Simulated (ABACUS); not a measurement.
**InTe under changes of volume**

One of the cells (29.218 Å³/atom); the others are scaled copies at fixed shape and fractional positions:

```
Te In
1.0
     0.00000    3.08000    3.08000
     3.08000    0.00000    3.08000
     3.08000    3.08000    0.00000
Te In
1 1
Direct
  0.50000 0.50000 0.50000
  0.00000 0.00000 0.00000
```

* Program: ABACUS 3.10.1
* Functional: PBE
* Potentials or basis: PseudoDojo NC SR 0.4.1 PBE standard
* Cutoff: 1361 eV
* Density cutoff: 5442 eV
* Basis: DZP LCAO (the cutoffs set its grid)
* k mesh: 8 × 8 × 8
* Occupations: fermi-dirac, width 0.05 eV
* Spin: no spin polarisation

| volume (Å³/atom) | energy over the lowest point (meV/atom) | pressure (GPa) |
| --- | --- | --- |
| 27.465 | ? | ? |
| 28.049 | 60.19 | 6.3 |
| 28.634 | 39.85 | 4.9 |
| 29.218 | 24.25 | 3.7 |
| 29.802 | 12.67 | 2.7 |
| 30.387 | 4.61 | 1.7 |
| 30.971 | 0.00 | 0.9 |

Q: What does the run at 27.465 Å³/atom give?

A: Energy over the lowest point 85.77 meV/atom; pressure 7.8 GPa.

Worked out: A Birch-Murnaghan fit of order 3 (a polynomial in V^(-2/3)) to the other rows has its minimum at 31.65 Å³/atom, just outside them, with B0 = V·E''(V) = 38 GPa and B' = 5.1. It gives 85.55 meV/atom at 27.465 Å³/atom, against the run's 85.77, and -dE/dV = 7.7 GPa, against 7.8.

Energies are extrapolated to zero smearing.

Caveats: the atomic orbitals were generated for these runs and aren't a published set; the basis of atomic orbitals isn't converged, which shifts pressures, moduli and gaps.

Run times: 7 timed runs behind this (PBE equation of state; inputs of 2 atoms) took 5.7 to 7.5 s of wall time each (median 6.2 s), on 4 MPI ranks of AMD EPYC 7B13 (Zen 3). Launch command: `OMP_NUM_THREADS=1 mpirun -np 4 abacus > log`. The hosts were shared, so the times are rough.
